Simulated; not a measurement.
A plane-wave DFT run (scalar-relativistic PAW potentials unless the input names others): input and command.

```yaml
crystal:
  lattice:
    - [5.0896511789, -0.0035731301, -0.0030108511]
    - [-2.5417433615, 4.4121941347, -0.0115063956]
    - [-2.5430287296, -1.4528181559, 4.628436759]
  atoms:
    - { symbol: Ru, position: [0.0, 0.5, 0.5], spin: 0.67 }
    - { symbol: Ru, position: [0.0, 0.0, 0.0], spin: 0.67 }
    - { symbol: F, position: [0.4998930507, 0.8931336628, 0.749911174] }
    - { symbol: F, position: [0.8568388201, 0.6068366127, 0.7501103182] }
    - { symbol: F, position: [0.8567122626, 0.7500197086, 0.2500212136] }
    - { symbol: F, position: [0.1431611799, 0.3931633873, 0.2498896818] }
    - { symbol: F, position: [0.5001069493, 0.1068663372, 0.250088826] }
    - { symbol: F, position: [0.1432877374, 0.2499802914, 0.7499787864] }
basis:
  ecutwfc: 420
kpoints:
  mp_grid: { grid: [10, 10, 8] }
hamiltonian:
  xc: pbe
scf:
  occupations: { method: gaussian, width: 0.1 }
  max_iter: "yes please"
output:
  forces: true
  eigenvalues: true
  stress: true
magnetization:
  spin_polarized: true
```

```bash
dft run input.yaml --threads 4 --pin off --max-ram 10240MiB --backend cpu --events-out ev --progress --plain --runs-dir out
```

Question: What is wrong with this input?

Answer: The program refuses it, because of a value of the wrong type (scf.max_iter: not typed → "yes please"). Without that key it is accepted.

Abridged log:
```
Error: YAML parse error: error: line 23 column 13: invalid u64
  --> <input>:23:13
   |
21 | scf:
22 |   occupations: { method: gaussian, width: 0.1 }
23 |   max_iter: "yes please"
   |             ^ invalid u64
24 | output:
25 |   forces: true
   |
```